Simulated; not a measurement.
How the vibrations of LiPb change with volume

The calculation used DFT LDA, scalar-relativistic, plane waves, PAW. Plane waves to 420 eV; Γ-centred k mesh 12×12×12; Fermi-Dirac smearing of 0.15 eV. No spin polarisation. Phonons by linear response, acoustic sum rule imposed.

Relaxed structure:
```xyz
2
Lattice="3.4657 0.0000 0.0000 0.0000 3.4657 0.0000 0.0000 0.0000 3.4657" Properties=species:S:1:pos:R:3 pbc="T T T"
Li    1.7329    1.7329    1.7329
Pb    0.0000    0.0000    0.0000
```

In a metal, frequencies depend on the k mesh and the smearing, soft modes most. Spin–orbit coupling is left out, which can shift energies with elements as heavy as these.

Cells at 0.98 and 1.02 times the equilibrium volume were relaxed in shape and atoms as far as symmetry leaves them free; γ = −d ln ν / d ln V, modes matched by rank.

**Question.** Give the optical frequencies at Γ (cm⁻¹) at the three volumes and the mode Grüneisen parameters.

**Answer.**
```csv
0.98 V,V,1.02 V,γ,degeneracy
264,257,250,1.37,3
```

**Question.** What pressures hold the two strained cells, and what bulk modulus follows?

**Answer.** 0.84 GPa at 0.98 V and -0.75 GPa at 1.02 V, so B = −dP/d ln V ≈ 40 GPa.

Wall-clock times, where recorded: LDA single point (2 runs, 2 atoms), 2.6 s each; LDA cell relaxation (2 atoms), 11 s; LDA phonon run (3 runs), 26 s each. They ran on one thread of Arm Neoverse V1. The times give a sense of scale, and aren't a controlled comparison. The hosts were shared with other jobs. The program was a development build.
